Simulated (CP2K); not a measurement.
TiAu:

```
CELL_PARAMETERS angstrom
2.98648 0.00000 0.00000
-1.49324 2.58636 0.00000
0.00000 0.00000 4.55402
ATOMIC_POSITIONS crystal
Au 0.33333 0.66667 0.50000
Ti 0.00000 0.00000 0.00000
```

Measurements of this composition are mostly on another form, of space group No. 51.

Base run:

| Property | Result |
| --- | --- |
| Program | CP2K 2026.2 |
| Functional | PBEsol |
| Potentials or basis | POTENTIAL_UZH Au GTH-PBE-q11, Ti GTH-PBE-q12; TZVP-MOLOPT-PBE-GTH basis |
| Density cutoff | 6803 eV |
| k mesh | 10 × 10 × 6 |
| Occupations | gaussian, width 0.1 eV |
| Spin | no spin polarisation |

Its results: band gap on the k mesh none (metal or under the smearing width); pressure -4.7 GPa.

Problem. The run is repeated on the same cell with these changes: functional from PBEsol to PBE; occupations from gaussian, width 0.1 eV to gaussian, width 0.05 eV. What comes out?

Solution. Band gap on the k mesh none (metal or under the smearing width); pressure 0.8 GPa.

Caveats: the basis of atomic orbitals isn't converged, which shifts pressures, moduli and gaps; the potentials were made for another functional, which shifts forces and pressure (some runs).

Wall times with 2 atoms in the input: PBE single point, 3.2 min; PBEsol single point, 4 min. They ran on one thread of Intel Xeon at 2.7 GHz. Launch command: `OMP_NUM_THREADS=1 cp2k.psmp -i tiau_scf.inp -o tiau_scf.out`. The times give a sense of scale, and aren't a controlled comparison. The hosts were shared, so the times are rough.
